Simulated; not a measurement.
# NaCuSe single point

Input file of the program:

```yaml
crystal:
  lattice:
    - [4.140578, 0.0, 0.0]
    - [0.0, 4.140578, 0.0]
    - [0.0, 0.0, 6.887498]
  atoms:
    - { symbol: Se, position: [0.25, 0.25, 0.723] }
    - { symbol: Se, position: [0.75, 0.75, 0.277] }
    - { symbol: Na, position: [0.25, 0.25, 0.151] }
    - { symbol: Na, position: [0.75, 0.75, 0.849] }
    - { symbol: Cu, position: [0.75, 0.25, 0.5] }
    - { symbol: Cu, position: [0.25, 0.75, 0.5] }
  symmetry: { tolerance: 0.0003 }
kpoints:
  mp_grid: { grid: [7, 7, 5], shift: [0, 0, 0] }
  band_path:
    path:
      - [0.0, 0.0, 0.0]
      - [0.0, 0.5, 0.0]
      - [0.5, 0.5, 0.0]
      - [0.0, 0.0, 0.0]
      - [0.0, 0.0, 0.5]
      - [0.0, 0.5, 0.5]
      - [0.5, 0.5, 0.5]
      - [0.0, 0.0, 0.5]
    npoints: 7
magnetization:
  noncollinear: true
  spin_orbit: true
scf:
  occupations: { method: fermi_dirac, width: 0.0973 }
  lower_state_search: "off"
  max_iter: 200
hamiltonian:
  pseudopotentials: { kind: paw_fr }
  xc: r2scan
basis:
  ecutwfc: 500
  fft_grid_basis: typed
output:
  forces: true
  stress: true
  eigenvalues: true
  bader: true
  populations: true
  elf: true
  write_potential: true
  volumetric_format: npy
  dos:
    e_range: [-12, 8]
    de: 0.05
    projected: { site_lists: { Cu: [Cu], Na: [Na], Se: [Se] } }
    method: { smearing: { sigma: 0.1, scheme: gaussian } }
checkpoint:
  read: saved_state
```

The saved state is an earlier solution for the same cell, perhaps on another mesh. The state carries no moments; the state need not be the lowest.

Parts of the output:

```
Magnetization: |M| = 0.0000 μB,  M = (+0.0000, +0.0000, +0.0000) μB
Absolute magnetization: 0.0000 μB (∫|m|)
  site 0: m = (+0.0000, +0.0000, +0.0000) μB, |m| = 0.0000 μB  (R = 1.06 Å)
  site 1: m = (+0.0000, +0.0000, +0.0000) μB, |m| = 0.0000 μB  (R = 1.06 Å)
  site 2: m = (+0.0000, +0.0000, +0.0000) μB, |m| = 0.0000 μB  (R = 1.22 Å)
  site 3: m = (+0.0000, +0.0000, +0.0000) μB, |m| = 0.0000 μB  (R = 1.22 Å)
  site 4: m = (+0.0000, +0.0000, +0.0000) μB, |m| = 0.0000 μB  (R = 1.06 Å)
  site 5: m = (+0.0000, +0.0000, +0.0000) μB, |m| = 0.0000 μB  (R = 1.06 Å)
Free energy (F): -27190.1117 eV
Harris-Foulkes:  -27190.1117 eV  (|F-HF|=1.23e-9)
Internal energy: -27190.1092 eV  (E = F + TS)
E sigma→0 (E₀):  -27190.1104 eV
Entropy (-TS):   -0.0025 eV (-0.412 meV/atom)
Fermi energy:    8.5583 eV
--- Per-component energies (eV) ---
  E_band       = -2219.5622
  E_kinetic    = 1080.8998
  E_local      = -19872.8396  (includes V_loc(G=0)·N_el)
  E_nonlocal   = -140.3483
  E_hartree    = 8981.3534
  E_xc         = -434.7494
  E_vxc        = -565.9612  (∫ρ·V_xc dr)
  E_paw        = -7757.1632  (= ΣΔE_a)
  E_vpaw       = -721.2408  (= ΣTr[D̂ρ^β])
  E_aug_tail   = -0.0001  (compensation charges beyond the density's cutoff)
  E_vtau       = 37.2171  (kinetic-family band-sum trace: ∫τ·v_τ [+ j·A + Jᵃ·Aᵃ] dr)
  E_ewald      = -9043.1100
  E_core_change = -4.1517  (= ΣΔE_core)
  E_smearing   = -0.0025  (= −TS)
--- Forces (eV/Å), atoms counted from 1 ---
  atom   1  Se     0.0000     0.0000    -0.2821
  atom   2  Se     0.0000     0.0000     0.2821
  atom   3  Na     0.0000     0.0000     0.2450
  atom   4  Na     0.0000     0.0000    -0.2450
  atom   5  Cu     0.0000     0.0000     0.0000
  atom   6  Cu     0.0000     0.0000     0.0000
--- Stress (GPa, compression-positive) ---
       -3.0760       0.0000       0.0000
        0.0000      -3.0760       0.0000
        0.0000       0.0000      -2.2805
  P = ⅓ Tr σ = -2.8108 GPa (-28.108 kbar)
--- Bader charges: 6 sites ---
  site symbol  charge [e]  shift [e]  m_x [muB]  m_y [muB]  m_z [muB]
     0     Se     -1.1641     0.0035     0.0000     0.0000     0.0000
     1     Se     -1.1641     0.0035     0.0000     0.0000     0.0000
     2     Na      0.8412     0.0001     0.0000     0.0000     0.0000
     3     Na      0.8412     0.0001     0.0000     0.0000     0.0000
     4     Cu      0.3229     0.0034     0.0000     0.0000     0.0000
     5     Cu      0.3229     0.0034     0.0000     0.0000     0.0000
```

Origin: a database entry at a rescaled volume.

Run time: the run behind this (6 atoms in its input) took 2.3 min on 2 threads (processor not recorded). The program was a development build.
